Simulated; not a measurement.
## BBr₃: distorted, then relaxed

Reference cell (from a database, not relaxed at this level), space group P6_3/m:

```
B Br
1.0
     6.43040    0.00000    0.00000
    -3.21520    5.56889    0.00000
     0.00000    0.00000    6.84660
B Br
2 6
Direct
  0.33333 0.66667 0.25000
  0.66667 0.33333 0.75000
  0.04715 0.36314 0.25000
  0.68401 0.04715 0.75000
  0.63686 0.68401 0.25000
  0.95285 0.63686 0.75000
  0.31599 0.95285 0.25000
  0.36314 0.31599 0.75000
```

Method: DFT PBE+D3(BJ), scalar-relativistic, plane waves, PAW.

Cutoff 420 eV; k points 6×6×4 on the computed 8-atom cell (Γ-centred); Gaussian smearing, width 0.02 eV; no spin polarisation.

The distortion (moves first, then the strain in tensor components): strain (xx yy zz yz xz xy, %) -2.80 -2.80 -4.30 0.00 0.00 0.00, moves (Å) B1 (0.000, 0.000, -0.004); B2 (0.000, 0.000, -0.044); Br3 (0.016, 0.017, 0.015); Br4 (-0.024, -0.020, 0.001); Br5 (-0.022, 0.006, 0.015); Br6 (0.030, -0.011, 0.001); Br7 (0.006, -0.022, 0.015); Br8 (-0.005, 0.031, 0.001). It leaves space group P3, a largest force of 2.09 eV/Å and a pressure of 5.28 GPa, and changes the free energy by +51.0 meV/atom. The atoms are then relaxed in the strained cell within that group.

Question: Where does the relaxation end, and does the reference's symmetry return?

Answer: The free energy has changed by -42.1 meV/atom, to 8.9 meV/atom above the reference cell. The end has space group P6_3/m at a tolerance of 0.05 Å. The reference's symmetry came back although nothing imposed it, so within that tolerance the relaxed structure of that symmetry is stable against this distortion.

Final structure:
```
CELL_PARAMETERS angstrom
6.25035 0.00000 0.00000
-3.12517 5.41296 0.00000
0.00000 0.00000 6.55220
ATOMIC_POSITIONS crystal
B 0.33333 0.66667 0.24993
B 0.66667 0.33333 0.75007
Br 0.03680 0.35521 0.24994
Br 0.68158 0.03680 0.75006
Br 0.64479 0.68158 0.24994
Br 0.96320 0.64479 0.75006
Br 0.31842 0.96320 0.24994
Br 0.35521 0.31842 0.75006
```

Cost: 3 runs of about 2.5 core-minutes in all, on Arm Neoverse V1 (shared hosts).